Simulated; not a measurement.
All-electron card of YAs

```
Y As
1.0
     0.00000    2.89300    2.89300
     2.89300    0.00000    2.89300
     2.89300    2.89300    0.00000
Y As
1 1
Cartesian
  0.0000 0.0000 0.0000
  2.8930 2.8930 2.8930
```

Atom numbers follow the list: Y1, As2.

The cell is COD entry 9008767, as deposited and not checked against the literature; nothing was relaxed.

Levels of theory: DFT, PBE, all-electron LAPW, scalar-relativistic; DFT, PBE, PAW with the program's default frozen-core files, scalar-relativistic.

For LAPW: a Γ-centred 12×12×12 k mesh, Fermi–Dirac smearing of 0.05 eV, basis error target 0.25 meV/atom, no spin polarisation. PAW takes a cutoff of 420 eV at this cell. The runs share mesh, smearing and spin set-up. Values come from LAPW unless marked.

| Property | Result |
| --- | --- |
| Pressure at this cell | 1.60 GPa |
| Löwdin charges (with 0.04 e of the cell spilling out of the atomic basis, so their sizes and signs hang on that basis) | Y1 0.55, As2 -0.51 e |
| Volume per atom | 24.21 Å³ |

**Question.** Density of states at the Fermi level (0.2 eV bin): what does the calculation give?

**Answer.** 0.19 states/eV per cell.

**Question.** Give the computed value. Band gap.

**Answer.** none: bands cross the Fermi level, a metal.

**Question.** Give the computed value. Bader charges (from the PAW run).

**Answer.** Y1 +1.71, As2 -1.71 e.

Time and hardware: of two timed runs behind this (inputs of 2 atoms), the shorter needed 13 s of wall time and the longer 32 s, on one thread (processor not recorded). Launch command: `dft run input.yaml --threads 1 --pin off --max-ram 2048MiB --backend cpu --events-out ev --progress --plain --runs-dir out`. The program was a development build.
